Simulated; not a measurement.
# VS2: properties of a relaxed candidate, part 3 of 3

This session takes a relaxed cell of VS2 and sets out to see whether it has a gap, which orbitals make up the states near it and how charge is shared, tighten the relaxation and compute its phonons.

DFT PBE, scalar-relativistic, plane waves, PAW. Earlier steps stand in the parts before.

**4. Changed: ecutrho_ratio 9, dispersion d3bj**

The input, input.yaml:

```yaml
crystal:
  lattice:
    - [3.1789323269, -2.9e-09, 0.0]
    - [-1.5894661609, 2.7530361534, 0.0]
    - [0.0, 0.0, 13.6335763592]
  atoms:
    - { symbol: V, position: [0.6666666667, 0.3333333333, 0.75], spin: 0.85 }
    - { symbol: V, position: [0.3333333333, 0.6666666667, 0.25], spin: 0.85 }
    - { symbol: S, position: [0.3333333333, 0.6666666667, 0.859009024] }
    - { symbol: S, position: [0.6666666667, 0.3333333333, 0.359009024] }
    - { symbol: S, position: [0.3333333333, 0.6666666667, 0.640990976] }
    - { symbol: S, position: [0.6666666667, 0.3333333333, 0.140990976] }
basis:
  ecutwfc: 420
  ecutrho_ratio: 9
kpoints:
  mp_grid: { grid: [12, 12, 4] }
hamiltonian:
  xc: pbe
  dispersion: d3bj
scf:
  occupations: { method: gaussian, width: 0.2 }
output:
  forces: true
  eigenvalues: true
  stress: true
magnetization:
  spin_polarized: true
```

On the command line:

```bash
$ dft run input.yaml --threads 1 --pin off --max-ram 2560MiB --backend cpu --events-out ev --progress --plain --runs-dir out
```

What it wrote:

```text
Warning: RAYON_NUM_THREADS=1 ignored (pool sized by the plan → 1); use --threads N
Engine: dft, x86_64-unknown-linux-gnu
Pseudopotentials: kind: paw
Pseudopotential: V, paw, valence charge 13, recommended cutoff 420 eV (normal), V.paw
Pseudopotential: S, paw, valence charge 6, recommended cutoff 420 eV (normal), S.paw
Functional definition: PBE
  parameter kappa = 0.804
  parameter beta = 0.06672455060314922
  exchange = pbe_x(kappa = kappa, mu = beta*pi^2/3)
  correlation = pbe_c(beta = beta)
Crystal: 6 atoms, lattice volume = 119.317 Å³
Basis set: ecut = 420 eV, 2373 PW (Γ), exchange–correlation on 64×64×288 points (8 copies of the dense FFT grid, shifted against one another)
Bands: 32, of which v1, the nominal top of the filled ones, is band 25 counted from 1 (24 counted from 0)
Symmetry: 24 space group operations
Space group: P63/mmc (ITA 194), of the structure as read, at distance tolerance 4.9e-5 Å
Magnetic group: BNS 194.263 (UNI 1493), of the structure as read, at distance tolerance 4.9e-5 Å
k-points: 57 of 576
Non-local potential: V, projectors of the file, l = 0: 3, l = 1: 2, l = 2: 3, l = 3: 1
Non-local potential: S, projectors of the file, l = 0: 2, l = 1: 2, l = 2: 2
PAW form: soft (Blöchl's): semilocal exchange-correlation on the pseudo side does not see the compensation charge
PAW one-centre angular grid: V, 590 points (default); XC on 64 Gauss nodes
PAW one-centre angular grid: S, 110 points (default); XC on 64 Gauss nodes
Initial density: superposition of atomic densities (chi_scale 0.1, normalization cell, long waves kept (reshape's long-wave potential 0.11 eV rms))
Starting moments: Σ|m| = 1.7 μB on 2 of 6 sites
Initial wavefunctions: pseudopotential atomic-orbital guess
Functional: x = pbe(κ = 0.804, μ = 0.2195149727645171), c = pbe(β = 0.06672455060314922)
SCF iter   1: F=—  HF=-9441.747178 eV  |F-HF|=—  |Δ(HF+E_count)|=         —  Δρ=3.34e-2 (↑3.34e-2 ↓2.33e-2)  dr2=5.23e0  dr2_m=2.97e-1  M=0.648 μB ∫|m|=0.906 μB  β_m=0.30  ethr=3.10e-3  ⟨swp⟩=6.9  Hψ=16640  notcnv=0
Mixer restart at iter 1: flushing history
preconditioner: auto → Kerker (q_TF=auto, 2.360 Å⁻¹)  [metal: Δε(μ)=0.056 eV  Ē_g=7.451 eV  σ=0.200 eV  W_gap=0.16  n_scr=28 (ndim 8)  ℏωp=19.8 eV  f_vac=0.099  D(μ)=4.36/eV (n_scr^D=40)]
spin=Collinear: Kerker preconditioning applied to the charge; magnetization (m = ρ↑ − ρ↓) channel mixes plain (no charge-response kernel on spin).
SCF iter   2: F=—  HF=-9440.661314 eV  |F-HF|=—  |Δ(HF+E_count)|=    1.09e0  Δρ=1.91e-2 (↑1.80e-2 ↓1.91e-2)  dr2=4.06e0  dr2_m=9.63e-2  M=0.792 μB ∫|m|=1.024 μB  β_m=0.54  ethr=3.10e-3  ⟨swp⟩=2.4  Hψ=5715  notcnv=0  defer=211
SCF iter   3: F=—  HF=-9440.835958 eV  |F-HF|=—  |Δ(HF+E_count)|=   1.75e-1  Δρ=7.95e-3 (↑7.85e-3 ↓7.95e-3)  dr2=1.77e0  dr2_m=2.79e-3  M=1.042 μB ∫|m|=1.227 μB  β_m=0.77  ethr=3.10e-3  ⟨swp⟩=2.0  Hψ=5705  notcnv=0  defer=211
SCF iter   4: F=—  HF=-9440.471219 eV  |F-HF|=—  |Δ(HF+E_count)|=   3.65e-1  Δρ=5.76e-3 (↑5.17e-3 ↓5.76e-3)  dr2=2.31e-1  dr2_m=2.14e-2  M=1.412 μB ∫|m|=1.614 μB  β_m=0.89  ethr=3.10e-3  ⟨swp⟩=2.3  Hψ=6086  notcnv=0  defer=196
SCF iter   5: F=—  HF=-9440.504725 eV  |F-HF|=—  |Δ(HF+E_count)|=   3.35e-2  Δρ=2.75e-3 (↑1.44e-3 ↓2.75e-3)  dr2=4.09e-2  dr2_m=1.48e-3  M=1.585 μB ∫|m|=1.855 μB  β_m=0.94  ethr=4.62e-4  ⟨swp⟩=2.1  Hψ=5658  notcnv=0  defer=189
SCF iter   6: F=—  HF=-9440.504129 eV  |F-HF|=—  |Δ(HF+E_count)|=   5.95e-4  Δρ=2.98e-3 (↑2.98e-3 ↓1.91e-3)  dr2=4.60e-2  dr2_m=3.48e-4  M=1.650 μB ∫|m|=1.977 μB  β_m=0.97  ethr=8.18e-5  ⟨swp⟩=2.6  Hψ=6803  notcnv=0  defer=188
SCF iter   7: F=—  HF=-9440.512543 eV  |F-HF|=—  |Δ(HF+E_count)|=   8.41e-3  Δρ=5.84e-4 (↑5.84e-4 ↓3.09e-4)  dr2=8.31e-4  dr2_m=1.42e-4  M=1.661 μB ∫|m|=1.997 μB  β_m=0.99  ethr=8.18e-5  ⟨swp⟩=2.3  Hψ=5421  notcnv=0  defer=181
SCF iter   8: F=—  HF=-9440.513389 eV  |F-HF|=—  |Δ(HF+E_count)|=   8.46e-4  Δρ=4.24e-4 (↑4.24e-4 ↓1.83e-4)  dr2=6.06e-4  dr2_m=2.26e-5  M=1.657 μB ∫|m|=1.992 μB  β_m=0.99  ethr=1.66e-6  ⟨swp⟩=2.0  Hψ=5243  notcnv=0  defer=181
SCF iter   9: F=—  HF=-9440.513470 eV  |F-HF|=—  |Δ(HF+E_count)|=   8.16e-5  Δρ=3.28e-5 (↑1.95e-5 ↓3.28e-5)  dr2=6.43e-6  dr2_m=4.47e-7  M=1.657 μB ∫|m|=1.990 μB  β_m=1.00  ethr=1.21e-6  ⟨swp⟩=2.0  Hψ=5102  notcnv=0  defer=181
SCF iter  10: F=—  HF=-9440.513473 eV  |F-HF|=—  |Δ(HF+E_count)|=   2.99e-6  Δρ=1.96e-5 (↑7.20e-6 ↓1.96e-5)  dr2=9.04e-7  dr2_m=8.16e-8  M=1.656 μB ∫|m|=1.989 μB  β_m=1.00  ethr=1.29e-8  ⟨swp⟩=2.3  Hψ=6250  notcnv=0  defer=181
SCF iter  11: F=—  HF=-9440.513474 eV  |F-HF|=—  |Δ(HF+E_count)|=   1.73e-7  Δρ=4.46e-6 (↑4.46e-6 ↓2.54e-6)  dr2=2.08e-8  dr2_m=9.97e-9  M=1.656 μB ∫|m|=1.988 μB  β_m=1.00  ethr=1.81e-9  ⟨swp⟩=2.1  Hψ=5362  notcnv=0  defer=181
SCF iter  12: F=-9440.513474 eV  HF=-9440.513474 eV  |F-HF|=1.01e-8  |Δ(HF+E_count)|=   3.73e-8  Δρ=1.76e-6 (↑1.76e-6 ↓9.53e-7)  dr2=1.76e-8  dr2_m=2.43e-10  M=1.656 μB ∫|m|=1.988 μB  ethr=4.15e-11  ⟨swp⟩=7.4  Hψ=15869  notcnv=0
SCF 1 converged in 12 iterations: F = -9440.513474 eV  dr2 = 1.76e-8
SCF converged after 12 iterations
Magnetization: 1.6556 μB (25.8278 up, 24.1722 down)
Absolute magnetization: 1.9881 μB (∫|ρ↑−ρ↓|, with the PAW one-centre terms)
Spin contamination: 0.0317 ħ² per cell (⟨S²⟩ above its minimum at these occupations)
Per-site moments (μB) at R_I (Å): [(0.6929013054350299, 0.9741706394353916), (0.6929013054350299, 0.9741706394353915), (-0.027002848318698962, 0.9741706394353916), (-0.02700284831869892, 0.9741706394353915), (-0.02700284831869858, 0.9741706394353916), (-0.027002848318698657, 0.9741706394353915)]
Free energy (F): -9440.513474 eV
Harris-Foulkes:  -9440.513474 eV  (|F-HF|=1.01e-8)
Internal energy: -9440.463299 eV  (E = F + TS)
E sigma→0 (E₀):  -9440.488386 eV
Entropy (-TS):   -0.050175 eV (-8.362 meV/atom)
Fermi energy:    6.805819 eV
--- Per-component energies (eV) ---
  E_band       = -544.238365
  E_kinetic    = 1099.630309
  E_local      = -5227.655493  (includes V_loc(G=0)·N_el)
  E_nonlocal   = 20.500715
  E_hartree    = 2328.576694
  E_xc         = -649.697923
  E_vxc        = -680.931476  (∫ρ·V_xc dr)
  E_paw        = -4625.191230  (= ΣΔE_a)
  E_vpaw       = -412.924837  (= ΣTr[D̂ρ^β])
  E_aug_tail   = 0.000009  (compensation charges beyond the density's cutoff)
  E_ewald      = -2384.517582
  E_disp       = -2.108798  (pairwise vdW)
  E_smearing   = -0.050175  (= −TS)
  E_closure    = 0.000000  (closes the sum)
  Σ components = -9440.513474   (vs F -9440.513474, Δ=0.00e0)
--- Forces (eV/Å), atoms counted from 1 ---
  atom   1  V     -0.00000000     0.00000000    -0.00000000
  atom   2  V      0.00000000    -0.00000000     0.00000000
  atom   3  S     -0.00000000    -0.00000000    -0.02587921
  atom   4  S     -0.00000000     0.00000000    -0.02587921
  atom   5  S      0.00000000    -0.00000000     0.02587921
  atom   6  S      0.00000000     0.00000000     0.02587921
  max |Σ_I F_I| component: 2.08e-17 eV/Å
--- Stress (GPa, compression-positive) ---
       -2.934725      -0.000000      -0.000000
       -0.000000      -2.934725       0.000000
       -0.000000       0.000000      -2.537716
  P = ⅓ Tr σ = -2.8024 GPa (-28.024 kbar)
--- Band table (eV; the first three rows and the last of 114) ---
  k-point 0 ↑: bands = ["-57.9111", "-57.9111", "-31.7270", "-31.7270", "-31.7270", "-31.7270", "-31.6822", "-31.6822", "-7.3267", "-7.2773", "-6.0093", "-5.9183", "1.3141", "1.7142", "4.6667", "4.6667", "4.6687", "4.6687", "4.8685", "5.7132", "5.7132", "5.7194", "5.7194", "5.9150", "6.7440", "7.1471", "9.3342", "9.3342", "9.3431", "9.3431", "9.4823", "9.4823"]
  k-point 1 ↑: bands = ["-57.9111", "-57.9111", "-31.7270", "-31.7270", "-31.7270", "-31.7270", "-31.6822", "-31.6822", "-7.3198", "-7.2849", "-5.9957", "-5.9313", "1.3658", "1.6471", "4.6670", "4.6670", "4.6684", "4.6684", "5.0021", "5.7141", "5.7141", "5.7168", "5.7185", "5.7185", "6.8527", "7.1141", "9.3353", "9.3353", "9.3416", "9.3416", "9.4860", "9.4860"]
  k-point 2 ↑: bands = ["-57.9111", "-57.9111", "-31.7270", "-31.7270", "-31.7270", "-31.7270", "-31.6822", "-31.6822", "-7.3027", "-7.3027", "-5.9632", "-5.9632", "1.4990", "1.4990", "4.6677", "4.6677", "4.6677", "4.6677", "5.3355", "5.3355", "5.7163", "5.7163", "5.7163", "5.7163", "7.0126", "7.0126", "9.3382", "9.3382", "9.3382", "9.3382", "9.4945", "9.4945"]
  k-point 56 ↓: bands = ["-57.1265", "-57.1265", "-31.0489", "-31.0489", "-31.0295", "-31.0295", "-30.9461", "-30.9461", "-5.2298", "-5.2298", "-4.5948", "-4.5948", "2.2620", "2.2620", "2.5323", "2.5323", "2.6789", "2.6789", "3.5298", "3.5298", "3.8528", "3.8528", "5.4181", "5.4181", "7.5277", "7.5277", "8.6215", "8.6215", "9.5261", "9.5261", "9.6972", "9.6972"]
```

Wall time 35 s (1 thread of Intel Xeon Platinum 8488C (Sapphire Rapids), shared host); peak memory 0.81 GiB.

| run | ending | energy change | pressure (GPa) | gap (eV) | abs. moment (μB) | force (eV/Å) | cycles | time |
| --- | --- | --- | --- | --- | --- | --- | --- | --- |
| step 3 | converged | 0 | 0.0 | 0.00 | 1.99 | 0.00 | - | 3.4 min |
| variant | converged | -351.5 meV/atom (offset of the dispersion model) | -2.8 | 0.00 | 1.99 | 0.03 | 12 | 35 s |

Changing the numerical grids and dispersion term moves the energy by -351.5 meV/atom, and the pressure goes from 0.0 to -2.8 GPa and the largest force goes from 0.00 to 0.03 eV/Å.

**5. Phonons at the zone centre**

The input, input.yaml:

```yaml
crystal:
  lattice:
    - [3.1789323269, -2.9e-09, 0.0]
    - [-1.5894661609, 2.7530361534, 0.0]
    - [0.0, 0.0, 13.6335763592]
  atoms:
    - { symbol: V, position: [0.6666666667, 0.3333333333, 0.75], spin: 0.76 }
    - { symbol: V, position: [0.3333333333, 0.6666666667, 0.25], spin: 0.76 }
    - { symbol: S, position: [0.3333333333, 0.6666666667, 0.859009024] }
    - { symbol: S, position: [0.6666666667, 0.3333333333, 0.359009024] }
    - { symbol: S, position: [0.3333333333, 0.6666666667, 0.640990976] }
    - { symbol: S, position: [0.6666666667, 0.3333333333, 0.140990976] }
basis:
  ecutwfc: 420
kpoints:
  mp_grid: { grid: [12, 12, 4] }
hamiltonian:
  xc: pbe
scf:
  occupations: { method: gaussian, width: 0.2 }
output:
  eigenvalues: true
  populations: true
magnetization:
  spin_polarized: true
phonons:
  method: dfpt
  eigenvectors: true
```

On the command line:

```bash
$ dft run input.yaml --threads 1 --pin off --max-ram 2560MiB --backend cpu --events-out ev --progress --plain --runs-dir out
```

What it wrote:

```text
Warning: RAYON_NUM_THREADS=1 ignored (pool sized by the plan → 1); use --threads N
[... 9 set-up lines as earlier in the session ...]
Crystal: 6 atoms, lattice volume = 119.317 Å³
Basis set: ecut = 420 eV, 2373 PW (Γ), exchange–correlation on 48×48×192 points (8 copies of the dense FFT grid, shifted against one another)
Bands: 32, of which v1, the nominal top of the filled ones, is band 25 counted from 1 (24 counted from 0)
[... 2 set-up lines as earlier in the session ...]
Magnetic group: BNS 194.263 (UNI 1493), of the structure as read, at distance tolerance 4.9e-5 Å
k-points: 57 of 576
[... 6 set-up lines as earlier in the session ...]
Starting moments: Σ|m| = 1.52 μB on 2 of 6 sites
[... 2 set-up lines as earlier in the session ...]
SCF 1 converged in 12 iterations: F = -9438.404661 eV  dr2 = 2.26e-8
a single point of the input's cell can leave the moments in the input for a lower state (scf.lower_state_search): this run first made a single point of its cell. This run's own SCFs start from the density of the state that the single point found, with the moments in the input. The single point stayed on the moments in the input.
k-points: 164 of 576 (irreducible under 2 space group operations, time reversal used)
[... 1 set-up line as earlier in the session ...]
Stability of the state it starts from, as read at its close in the collinear treatment: not read negative (Ritz values of 1 − χ₀K, real part plus size of imaginary part, from 0.53 to 0.72, by its mixing steps under the symmetry group of the SCF that read it); its run was given moments
Starting moments: Σ|m| = 1.52 μB on 2 of 6 sites; this step starts from the density that it was given
iter 1 solved again at ethr=5.75e-8 eV; its pass at ethr=3.10e-3 eV (dr2=2.87e-5 eV) is discarded
SCF iter   1: F=—  HF=-9438.404660 eV  |F-HF|=—  |Δ(HF+E_count)|=         —  Δρ=1.41e-6 (↑1.41e-6 ↓5.94e-7)  dr2=4.26e-9  dr2_m=6.35e-10  M=1.656 μB ∫|m|=1.988 μB  β_m=0.65  ethr=5.75e-8  ⟨swp⟩=4.3  Hψ=81418  notcnv=0
eigensolver tolerance schedule: the retry pair's looser diagonalisation over-reported the residual by 6747.43 of it (diagonalisation noise at 0.14 of the residual, at the tolerance the schedule requests for it); recorded, not acted on — ethr = c·dr2/N_el stays at c = 1.0e-1
preconditioner: auto → none  [metal: Δε(μ)=0.003 eV  Ē_g=6.911 eV  σ=0.200 eV  W_gap=0.01  n_scr=8 (ndim 8)  ℏωp=19.8 eV  f_vac=0.131  D(μ)=2.51/eV (n_scr^D=8)]
SCF iter   2: F=—  HF=-9438.404661 eV  |F-HF|=—  |Δ(HF+E_count)|=   3.06e-7  Δρ=1.12e-6 (↑8.74e-7 ↓1.12e-6)  dr2=6.14e-9  dr2_m=4.81e-11  M=1.656 μB ∫|m|=1.988 μB  β_m=0.30  ethr=8.52e-12  ⟨swp⟩=3.1  Hψ=24870  notcnv=0
SCF iter   3: F=—  HF=-9438.404661 eV  |F-HF|=—  |Δ(HF+E_count)|=  6.33e-10  Δρ=4.73e-7 (↑3.79e-7 ↓4.73e-7)  dr2=3.77e-10  dr2_m=1.10e-10  M=1.656 μB ∫|m|=1.988 μB  β_m=0.50  ethr=8.52e-12  ⟨swp⟩=2.1  Hψ=15256  notcnv=0
SCF iter   4: F=—  HF=-9438.404661 eV  |F-HF|=—  |Δ(HF+E_count)|=   1.71e-9  Δρ=2.89e-7 (↑2.89e-7 ↓1.58e-7)  dr2=2.12e-10  dr2_m=3.69e-11  M=1.656 μB ∫|m|=1.988 μB  β_m=0.40  ethr=1.00e-12  ⟨swp⟩=3.1  Hψ=22721  notcnv=0
SCF iter   5: F=—  HF=-9438.404661 eV  |F-HF|=—  |Δ(HF+E_count)|=  4.00e-11  Δρ=1.67e-7 (↑1.67e-7 ↓7.40e-8)  dr2=3.31e-11  dr2_m=1.18e-11  M=1.656 μB ∫|m|=1.988 μB  β_m=0.65  ethr=1.00e-12  ⟨swp⟩=2.1  Hψ=14498  notcnv=0
SCF iter   6: F=-9438.404661 eV  HF=-9438.404661 eV  |F-HF|=7.28e-12  |Δ(HF+E_count)|=  7.28e-12  Δρ=4.43e-8 (↑1.92e-8 ↓4.43e-8)  dr2=6.78e-12  dr2_m=8.21e-13  M=1.656 μB ∫|m|=1.988 μB  ethr=1.00e-12  ⟨swp⟩=4.7  Hψ=44552  notcnv=0
the search or the solves at the SCF's close seem to have found levels that the self-consistency loop had missed (the run counts 2). By its estimate they hold under 1e-12 electrons; where the run keeps them, the occupations were computed again with them
SCF 2 converged in 6 iterations: F = -9438.404661 eV  dr2 = 6.78e-12
DFPT response loops at Γ: preconditioner auto → Kerker (q_TF=auto, 2.360 Å⁻¹) (partly filled bands, converged f_vac=0.131); β = 1.00, the filter's whole step (`scf.mixing.beta` (0.30) is not read by the response loops under this deck's `scf.mixing.preconditioner`; to damp them name `kerker` or `kerker_dos`, under which they read `scf.mixing.beta`, and type it under 1.00, their step now; both keys bind the ground state too); Broyden in place of MSR1
the run's response loops start from zero, take more passes and end by a threshold: the memory limit or budget leaves too little room for the subspace of the ground state's own states beside the solves, or none could be made (phonons.method)
```

It took 17 min on 1 thread of Intel Xeon Platinum 8488C (Sapphire Rapids), shared host.

It was stopped at the time limit.

**6. What came out**

What follows sums up all 3 parts.

```
                 quantity                 value
                      gap          none (metal)
states at the Fermi level  1.18 per eV per cell
            Bader charges    V +1.43, S -0.71 e
```

**Reading.** It comes out metallic. Of the projected weight within 0.25 eV of the Fermi level, the largest part is V 3d (82 %). Bader charges reach 1.4 e, so charge transfer in this metal is strong. Layers here are held mostly by dispersion, which this level lacks, so their spacing and the stiffness across them are unreliable there. Other magnetic orders were not searched.
